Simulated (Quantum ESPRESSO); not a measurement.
Crystal: MnAu.

```
CELL_PARAMETERS angstrom
3.18872 0.00000 0.00000
0.00000 3.18872 0.00000
0.00000 0.00000 3.30986
ATOMIC_POSITIONS crystal
Au 0.00000 0.00000 0.00000
Mn 0.50000 0.50000 0.50000
```

The cell comes from a database or a generator and needn't be the stable form of this composition.

Base run:

```yaml
Program: Quantum ESPRESSO 7.5
Functional: PBEsol
Potentials_or_basis: GBRV 1.5 PBEsol
Cutoff: 612 eV
Density_cutoff: 4898 eV
k_mesh: 8 × 8 × 8
Occupations: fermi-dirac, width 0.05 eV
Spin: collinear spin, ferromagnetic start
Starting_moments: "[0.0, 4.0] μB"
Hubbard_terms: Au d U = 5 eV, Mn d U = 5 eV
```

Its results: band gap on the k mesh none (metal or under the smearing width); pressure 6.9 GPa; net moment 4.74 μB per cell; site moments Au +0.03; Mn +4.53 μB.

**Question.** The run is repeated on the same cell with these changes: hubbard terms from Au d U = 5 eV, Mn d U = 5 eV to Au d U = 3 eV, Mn d U = 3 eV. What comes out?

**Answer.** Band gap on the k mesh none (metal or under the smearing width); pressure 1.8 GPa; net moment 4.59 μB per cell; site moments Au +0.05; Mn +4.39 μB.

Caveats: the U is typed as a test and isn't derived for this compound.

Of two timed runs behind this (PBEsol+U single point; inputs of 2 atoms), the shorter took 34 s of wall time and the longer 36 s, on 2 MPI ranks of Arm Neoverse V2. Launch command: `OMP_NUM_THREADS=1 mpirun -n 2 pw.x -nk 2 -in pw.in > pw.out`. The hosts were shared with other jobs.
